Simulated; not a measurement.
# WTeS (TeWS-type): one cell, many starting occupations (series 2), part 2 of 2

Task: map the metastable states of WTeS (TeWS-type) by varying the start. Cell and atoms stay fixed.

DFT PBE+U (U = 4 eV, J = 0.9 eV on W d), plane waves, PAW, no spin–orbit coupling unless a run says so.

**5. Random orbitals: fully mixed, one electron more**

File input.yaml:

```yaml
crystal:
  lattice:
    - [3.35967334, 0.0, 0.0]
    - [-1.67983667, 2.90956246, 0.0]
    - [0.0, 0.0, 23.96887969]
  atoms:
    - { symbol: S, position: [0.6666666667, 0.3333333333, 0.087087] }
    - { symbol: S, position: [0.6666666667, 0.3333333333, 0.213792] }
    - { symbol: Te, position: [0.3333333333, 0.6666666667, 0.530771] }
    - { symbol: Te, position: [0.3333333333, 0.6666666667, 0.372075] }
    - { symbol: W, position: [0.3333333333, 0.6666666667, 0.150435], spin: 3.0 }
    - { symbol: W, position: [0.6666666667, 0.3333333333, 0.451445], spin: -3.0 }
basis:
  ecutwfc: 420
  ecutrho_ratio: 4
kpoints:
  mp_grid: { grid: [6, 6, 1] }
hamiltonian:
  xc: pbe
  hubbard:
    sites:
      - { site: 4, l: d, u: 4.0, j: 0.9, starting_ns: [{ spin: up, occupation_matrix: s4up }, { spin: down, occupation_matrix: s4down }] }
      - { site: 5, l: d, u: 4.0, j: 0.9, starting_ns: [{ spin: up, occupation_matrix: s5up }, { spin: down, occupation_matrix: s5down }] }
    occupation_matrices:
      s4up:
        matrix:
          - [0.79323, 0.3627, -0.05327, -0.0479, -0.00217]
          - [0.3627, 0.22356, 0.09879, 0.09478, -0.04065]
          - [-0.05327, 0.09879, 0.90544, -0.03062, -0.20888]
          - [-0.0479, 0.09478, -0.03062, 0.95162, -0.07007]
          - [-0.00217, -0.04065, -0.20888, -0.07007, 0.07616]
      s4down:
        matrix:
          - [0.02, 0.0, 0.0, 0.0, 0.0]
          - [0.0, 0.02, 0.0, 0.0, 0.0]
          - [0.0, 0.0, 0.02, 0.0, 0.0]
          - [0.0, 0.0, 0.0, 0.02, 0.0]
          - [0.0, 0.0, 0.0, 0.0, 0.02]
      s5up:
        matrix:
          - [0.02, 0.0, 0.0, 0.0, 0.0]
          - [0.0, 0.02, 0.0, 0.0, 0.0]
          - [0.0, 0.0, 0.02, 0.0, 0.0]
          - [0.0, 0.0, 0.0, 0.02, 0.0]
          - [0.0, 0.0, 0.0, 0.0, 0.02]
      s5down:
        matrix:
          - [0.79323, 0.3627, -0.05327, -0.0479, -0.00217]
          - [0.3627, 0.22356, 0.09879, 0.09478, -0.04065]
          - [-0.05327, 0.09879, 0.90544, -0.03062, -0.20888]
          - [-0.0479, 0.09478, -0.03062, 0.95162, -0.07007]
          - [-0.00217, -0.04065, -0.20888, -0.07007, 0.07616]
    ns_hold: until_converged
scf:
  occupations: { method: gaussian, width: 0.05 }
  lower_state_search: "off"
  max_iter: 150
output:
  forces: true
  stress: true
  eigenvalues: true
  populations: true
  hubbard: { sites: [{ site: 4, l: d }, { site: 5, l: d }] }
magnetization:
  spin_polarized: true
```

The typed matrices are held until the SCF converges, then released.

Command:

```console
$ dft run input.yaml --threads 4 --pin off --max-ram 6144MiB --backend cpu --events-out ev --progress --plain --runs-dir out
```

Standard output (excerpt; [...] marks lines left out):

```text
Warning: crystal.symmetry: narrowed to the stabiliser of the occupation matrices — unitary ops 6 → 1; lowered by the specified shells (site 4, l: d), (site 5, l: d); largest admitted image defect 4.4e-16, smallest excluded 6.0e-1 — at a splitting's scale: the group the occupation [...]
Warning: RAYON_NUM_THREADS=4 ignored (pool sized by the plan → 4); use --threads N
S: projections on atomic orbitals take those of the free atom [Ne] 3s2 3p4, of charge +0.00 (hamiltonian.pseudopotentials.projection_atoms); the dataset's partial waves leave at most 1.6e-7 of an orbital's norm unspanned inside its sphere
Te: projections on atomic orbitals take those of the free atom [Kr] 4d10 5s2 5p4, of charge +0.00 (hamiltonian.pseudopotentials.projection_atoms); the dataset's partial waves leave at most 7.8e-6 of an orbital's norm unspanned inside its sphere
W: projections on atomic orbitals take those of the free atom [Kr 4d10 4f14] 5s2 5p6 5d4 6s2, of charge +0.00 (hamiltonian.pseudopotentials.projection_atoms); the dataset's partial waves leave at most 6.5e-5 of an orbital's norm unspanned inside its sphere
[...]
Pseudopotentials: kind: paw
[...]
WARN: hamiltonian.hubbard: on 4 of 4 specified blocks the occupation matrix of this SCF's result fails the test of the specified filling. At site 4 ↑ (sites count from 0 in the list of atoms of the cell that this SCF solves) the least filled combination of the orbitals specified full has [...]
     5      W     13.9503     0.0003
  spilling = 0.006660 (of n_electrons = 72.000000)
--- Occupation matrices: 2 shells (run DFT+U table (all-electron-ortho-atomic); ε = 1.40e-3) ---
  W4 d_5D: site group C3v (3m)
  W4 d_5D up     Tr n = 2.4514  λ = 0.422 0.422 0.461 0.461 0.687  [2× yz 0.50 E(1.00) | 2× x2-y2 0.50 E(1.00) | z2 1.00 A1(1.00)]
  W4 d_5D dn     Tr n = 2.3780  λ = 0.426 0.426 0.490 0.518 0.518  [2× xz 0.50 E(1.00) | z2 1.00 A1(1.00) | 2× xy 0.50 E(1.00)]
  specified occupation → W4 d_5D up: matrix, ‖Δ‖_F = 1.0422, Tr Δ = +0.4986, displaced = 1.1526, d_λ = 0.9599; orbital distance = 1.5101
  specified occupation → W4 d_5D dn: matrix, ‖Δ‖_F = 1.0230, Tr Δ = -2.2780, displaced = 1.1390, d_λ = 1.0230; orbital distance = 0.0000
  W5 d_5D: site group C3v (3m)
  W5 d_5D up     Tr n = 2.6436  λ = 0.513 0.513 0.539 0.539 0.539  [2× xz 0.50 E(1.00) | 3× z2 0.33 E(0.67)]
  W5 d_5D dn     Tr n = 2.6434  λ = 0.513 0.513 0.538 0.540 0.540  [2× yz 0.50 E(1.00) | z2 1.00 A1(1.00) | 2× x2-y2 0.50 E(1.00)]
  specified occupation → W5 d_5D up: matrix, ‖Δ‖_F = 1.1379, Tr Δ = -2.5436, displaced = 1.2718, d_λ = 1.1379; orbital distance = 0.0000
  specified occupation → W5 d_5D dn: matrix, ‖Δ‖_F = 1.0492, Tr Δ = +0.3066, displaced = 1.1699, d_λ = 1.0210; orbital distance = 1.5198
  Tr n, λ and their labels are of the run-group-symmetrised matrices; stabiliser: 6 of 12 elements of G0×{1,Θ} (closed), max defect 6.1e-5 at τ = 3.0e-4
```

Run time: 1.9 min. Hardware: 4 threads of Arm Neoverse V1, shared host; peak memory 0.84 GiB.

End state: no gap, pressure -0.1 GPa, moments in spheres W 0.06 μB, largest force component 0.15 eV/Å, 1 symmetry operation imposed. The program reports that the typed filling wasn't kept.

The shells' filling, with natural orbitals sorted by occupation:

```
        shell  channel  electrons  over 0.8  0.2 to 0.8  under 0.2
W 5d (atom 5)       up       2.45         0           5          0
W 5d (atom 5)     down       2.38         0           5          0
W 5d (atom 6)       up       2.64         0           5          0
W 5d (atom 6)     down       2.64         0           5          0
```

**6. Random orbitals: drawn by pairs, second filling**

File input.yaml:

```yaml
crystal:
  lattice:
    - [3.35967334, 0.0, 0.0]
    - [-1.67983667, 2.90956246, 0.0]
    - [0.0, 0.0, 23.96887969]
  atoms:
    - { symbol: S, position: [0.6666666667, 0.3333333333, 0.087087] }
    - { symbol: S, position: [0.6666666667, 0.3333333333, 0.213792] }
    - { symbol: Te, position: [0.3333333333, 0.6666666667, 0.530771] }
    - { symbol: Te, position: [0.3333333333, 0.6666666667, 0.372075] }
    - { symbol: W, position: [0.3333333333, 0.6666666667, 0.150435], spin: 0.3 }
    - { symbol: W, position: [0.6666666667, 0.3333333333, 0.451445], spin: -0.3 }
basis:
  ecutwfc: 420
  ecutrho_ratio: 4
kpoints:
  mp_grid: { grid: [6, 6, 1] }
hamiltonian:
  xc: pbe
  hubbard:
    sites:
      - { site: 4, l: d, u: 4.0, j: 0.9, starting_ns: [{ spin: up, occupation_matrix: s4up }, { spin: down, occupation_matrix: s4down }] }
      - { site: 5, l: d, u: 4.0, j: 0.9, starting_ns: [{ spin: up, occupation_matrix: s5up }, { spin: down, occupation_matrix: s5down }] }
    occupation_matrices:
      s4up:
        matrix:
          - [0.02, 0.0, 0.0, 0.0, 0.0]
          - [0.0, 0.02, 0.0, 0.0, 0.0]
          - [0.0, 0.0, 0.495, -0.475, 0.0]
          - [0.0, 0.0, -0.475, 0.495, 0.0]
          - [0.0, 0.0, 0.0, 0.0, 0.02]
      s4down:
        matrix:
          - [0.495, 0.0, 0.0, -0.475, 0.0]
          - [0.0, 0.02, 0.0, 0.0, 0.0]
          - [0.0, 0.0, 0.02, 0.0, 0.0]
          - [-0.475, 0.0, 0.0, 0.495, 0.0]
          - [0.0, 0.0, 0.0, 0.0, 0.02]
      s5up:
        matrix:
          - [0.02, 0.0, 0.0, 0.0, 0.0]
          - [0.0, 0.495, 0.0, 0.0, -0.475]
          - [0.0, 0.0, 0.02, 0.0, 0.0]
          - [0.0, 0.0, 0.0, 0.02, 0.0]
          - [0.0, -0.475, 0.0, 0.0, 0.495]
      s5down:
        matrix:
          - [0.02, 0.0, 0.0, 0.0, 0.0]
          - [0.0, 0.25587, 0.0, 0.41042, 0.0]
          - [0.0, 0.0, 0.02, 0.0, 0.0]
          - [0.0, 0.41042, 0.0, 0.73413, 0.0]
          - [0.0, 0.0, 0.0, 0.0, 0.02]
    ns_hold: { iters: 5 }
scf:
  occupations: { method: gaussian, width: 0.05 }
  lower_state_search: "off"
  max_iter: 150
output:
  forces: true
  stress: true
  eigenvalues: true
  populations: true
  hubbard: { sites: [{ site: 4, l: d }, { site: 5, l: d }] }
magnetization:
  spin_polarized: true
```

The typed matrices are held for 5 cycles.

Command:

```console
$ dft run input.yaml --threads 4 --pin off --max-ram 6144MiB --backend cpu --events-out ev --progress --plain --runs-dir out
```

Standard output (excerpt; [...] marks lines left out):

```text
Warning: crystal.symmetry: narrowed to the stabiliser of the occupation matrices — unitary ops 6 → 1; lowered by the specified shells (site 4, l: d), (site 5, l: d); largest admitted image defect 2.2e-16, smallest excluded 7.1e-1 — at a splitting's scale: the group the occupation [...]
Warning: RAYON_NUM_THREADS=4 ignored (pool sized by the plan → 4); use --threads N
S: projections on atomic orbitals take those of the free atom [Ne] 3s2 3p4, of charge +0.00 (hamiltonian.pseudopotentials.projection_atoms); the dataset's partial waves leave at most 1.6e-7 of an orbital's norm unspanned inside its sphere
Te: projections on atomic orbitals take those of the free atom [Kr] 4d10 5s2 5p4, of charge +0.00 (hamiltonian.pseudopotentials.projection_atoms); the dataset's partial waves leave at most 7.8e-6 of an orbital's norm unspanned inside its sphere
W: projections on atomic orbitals take those of the free atom [Kr 4d10 4f14] 5s2 5p6 5d4 6s2, of charge +0.00 (hamiltonian.pseudopotentials.projection_atoms); the dataset's partial waves leave at most 6.5e-5 of an orbital's norm unspanned inside its sphere
[...]
[... 3 set-up lines as earlier in the session ...]
[...]
WARN: the starting moments, 0.6 μB in size (2 sites), cancel, and the state that the SCF closed on does not: its net magnetisation is 8.0e-2 μB in size, over 0.1 of its absolute magnetisation of 1.9e-1 μB. That can be the system's own (a ferrimagnet, charge order, parts that are not each [...]
WARN: hamiltonian.hubbard: on 4 of 4 specified blocks the occupation matrix of this SCF's result fails the test of the specified filling. At site 4 ↑ (sites count from 0 in the list of atoms of the cell that this SCF solves) the least filled combination of the orbitals specified full has [...]
     0      S      6.1713    -0.0015
     1      S      6.1940    -0.0021
     2     Te     15.8943    -0.0000
     3     Te     15.8723    -0.0002
     4      W     13.4384    -0.0771
     5      W     13.9503    -0.0003
  spilling = 0.006660 (of n_electrons = 72.000000)
--- Occupation matrices: 2 shells (run DFT+U table (all-electron-ortho-atomic); ε = 1.64e-3) ---
  W4 d_5D: site group C3v (3m)
  W4 d_5D up     Tr n = 2.3780  λ = 0.426 0.426 0.490 0.518 0.518  [2× xz 0.50 E(1.00) | z2 1.00 A1(1.00) | 2× xy 0.50 E(1.00)]
  W4 d_5D dn     Tr n = 2.4514  λ = 0.422 0.422 0.461 0.461 0.687  [2× yz 0.50 E(1.00) | 2× x2-y2 0.50 E(1.00) | z2 1.00 A1(1.00)]
  specified occupation → W4 d_5D up: matrix, ‖Δ‖_F = 1.0426, Tr Δ = -1.3280, displaced = 1.1626, d_λ = 1.0014; orbital distance = 0.9916
  specified occupation → W4 d_5D dn: matrix, ‖Δ‖_F = 1.0030, Tr Δ = -1.4014, displaced = 1.1103, d_λ = 0.8897; orbital distance = 1.0000
  W5 d_5D: site group C3v (3m)
  W5 d_5D up     Tr n = 2.6434  λ = 0.513 0.513 0.538 0.540 0.540  [2× xz 0.50 E(1.00) | 3× z2 0.33 E(0.67)]
  W5 d_5D dn     Tr n = 2.6437  λ = 0.513 0.513 0.539 0.539 0.539  [2× yz 0.50 E(1.00) | 3× z2 0.33 E(0.67)]
  specified occupation → W5 d_5D up: matrix, ‖Δ‖_F = 1.1128, Tr Δ = -1.5934, displaced = 1.2422, d_λ = 1.0998; orbital distance = 1.0198
  specified occupation → W5 d_5D dn: matrix, ‖Δ‖_F = 1.1059, Tr Δ = -1.5937, displaced = 1.2342, d_λ = 1.1002; orbital distance = 0.9129
  Tr n, λ and their labels are of the run-group-symmetrised matrices; stabiliser: 6 of 12 elements of G0×{1,Θ} (closed), max defect 4.6e-5 at τ = 3.5e-4
```

Run time: 51 s. Hardware: 4 threads of Arm Neoverse V1, shared host; peak memory 0.83 GiB.

Result: no gap, pressure -0.1 GPa, moments in spheres W -0.06 μB, largest force component 0.15 eV/Å, 1 symmetry operation imposed. The program reports that the typed filling wasn't kept.

How the shells are filled (orbitals counted by the eigenvalues of the occupation matrices):

| shell | channel | electrons | over 0.8 | 0.2 to 0.8 | under 0.2 |
| --- | --- | --- | --- | --- | --- |
| W 5d (atom 5) | up | 2.38 | 0 | 5 | 0 |
| W 5d (atom 5) | down | 2.45 | 0 | 5 | 0 |
| W 5d (atom 6) | up | 2.64 | 0 | 5 | 0 |
| W 5d (atom 6) | down | 2.64 | 0 | 5 | 0 |

**7. All runs side by side**

This closing draws on all 2 parts.

Energies count from the lowest free state and have the smearing extrapolated to zero.

| start | energy (meV/atom) | gap (eV) | pressure (GPa) | largest moment (μB) | SCF cycles | time |
| --- | --- | --- | --- | --- | --- | --- |
| random orbitals: drawn by pairs, second filling | 0.0 | metal | -0.1 | 0.06 | 54 | 51 s |
| natural orbitals of the symmetric run, filled by rank (earlier series) | 0.0 | metal | -0.1 | 0.06 | 46 | 30 s |
| random orbitals: single harmonics, first filling | 0.0 | metal | -0.1 | 0.06 | 56 | 37 s |
| random orbitals: single harmonics, second filling | 0.0 | metal | -0.1 | 0.06 | 36 | 24 s |
| random orbitals: fully mixed, one electron more | 0.0 | metal | -0.1 | 0.06 | 85 | 1.9 min |
| random orbitals: fully mixed, first filling | 0.0 | 0.03 | -0.2 | 0.02 | 38 | 37 s |

The 6 free runs end within about 1 meV/atom of each other. The lowest state found need not be the ground state, and the geometry wasn't relaxed for any of them. Spin–orbit coupling is left out.
